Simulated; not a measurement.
Molecular dynamics on a 1×1×1 supercell (4 atoms) of Sr2NI (R-3m), relaxed with r2SCAN+rVV10. Forces come from r2SCAN: Langevin thermostat and barostat (NPT), 1700 K, steps of 1 fs. Spin polarisation is off, nuclei are classical, and the run is far too short for thermal averages.

```yaml
crystal:
  lattice:
    - [1.9971499247, 1.1530550467, 7.6944253827]
    - [-1.9971499247, 1.1530550467, 7.6944253827]
    - [0.0, -2.3061100933, 7.6944253827]
  atoms:
    - { symbol: Sr, position: [0.2234635377, 0.2234635377, 0.2234635377] }
    - { symbol: Sr, position: [0.7765364623, 0.7765364623, 0.7765364623] }
    - { symbol: I, position: [0.0, 0.0, 0.0] }
    - { symbol: "N", position: [0.5, 0.5, 0.5] }
kpoints:
  mp_grid: { grid: [4, 4, 4] }
hamiltonian:
  xc: r2scan
scf:
  occupations: { method: fermi_dirac, width: 0.146 }
md:
  ensemble: npt_langevin
  temperature: 1700
  timestep: 1.0
  n_steps: 30
  initial_velocities: maxwell_boltzmann
  seed: 8981
```

Run as `dft run input.yaml --threads 4 --pin off --max-ram 3686MiB --backend cpu --events-out ev --progress --plain --runs-dir out`. Wall time 4.9 min on 4 threads of Arm Neoverse N1, on a shared host; peak host memory 0.81 GiB.

```
step  t (fs)  T (K)  free energy F from step 0 (meV/atom)  kinetic energy (meV/atom)  pressure (GPa)  volume (Å³/atom)  largest force (eV/Å)
   0       0   1275                                   0.0                      164.8            1.56             26.58                  0.02
   1       1   1216                                   0.2                      157.2            1.59             26.57                  0.06
   2       2   1246                                   0.8                      161.1            1.68             26.56                  0.15
   3       3   1336                                   1.9                      172.6            1.82             26.55                  0.24
   4       4   1239                                   3.6                      160.2            1.87             26.53                  0.34
   5       5   1419                                   5.8                      183.4            2.09             26.51                  0.44
   6       6   1512                                   8.8                      195.4            2.29             26.47                  0.55
   7       7   1524                                  12.4                      196.9            2.45             26.44                  0.67
   8       8   1537                                  16.8                      198.7            2.64             26.41                  0.79
   9       9   1673                                  21.8                      216.2            2.89             26.37                  0.91
  10      10   1622                                  27.2                      209.6            3.03             26.35                  1.03
  11      11   1503                                  32.8                      194.3            3.11             26.34                  1.14
  12      12   1499                                  39.1                      193.8            3.26             26.33                  1.26
  13      13   1359                                  46.1                      175.7            3.34             26.31                  1.38
  14      14   1336                                  53.6                      172.7            3.48             26.30                  1.49
  15      15   1449                                  61.5                      187.3            3.71             26.28                  1.61
  16      16   1435                                  69.4                      185.5            3.88             26.26                  1.72
  17      17   1620                                  77.1                      209.4            4.14             26.25                  1.82
  18      18   1579                                  84.6                      204.1            4.27             26.23                  1.91
  19      19   1449                                  92.3                      187.2            4.38             26.21                  2.01
  20      20   1245                                 100.5                      161.0            4.48             26.17                  2.11
  21      21   1426                                 109.0                      184.4            4.80             26.14                  2.22
  22      22   1314                                 117.0                      169.9            4.93             26.12                  2.32
  23      23   1016                                 123.0                      131.3            4.89             26.11                  2.40
  24      24    873                                 127.8                      112.9            4.91             26.11                  2.46
  25      25    900                                 132.4                      116.3            5.02             26.12                  2.51
  26      26    845                                 136.2                      109.2            5.03             26.13                  2.56
  27      27    929                                 138.9                      120.1            5.10             26.15                  2.60
  28      28   1015                                 140.8                      131.2            5.16             26.17                  2.62
  29      29    997                                 141.7                      128.9            5.13             26.20                  2.63
  30      30    836                                 142.5                      108.1            5.02             26.24                  2.64
```

The temperature goes from 1275 K to 836 K in 30 fs. The first value is 3/4 of the setting, since velocities are drawn without the motion of the centre of mass and T is counted over all atoms.

Positions (Å) and forces (eV/Å) at step 30:
```
cell (Å): 1.989 1.148 7.662; -1.989 1.148 7.662; 0.000 -2.296 7.662
Sr  -0.041  -0.010   5.027     0.040   0.130   1.026
Sr   0.049   0.087  17.994    -0.403   0.757  -2.499
I    0.034  -0.168  -0.072    -0.087   0.278  -0.104
N   -0.094   0.284  11.286     0.450  -1.165   1.577
```
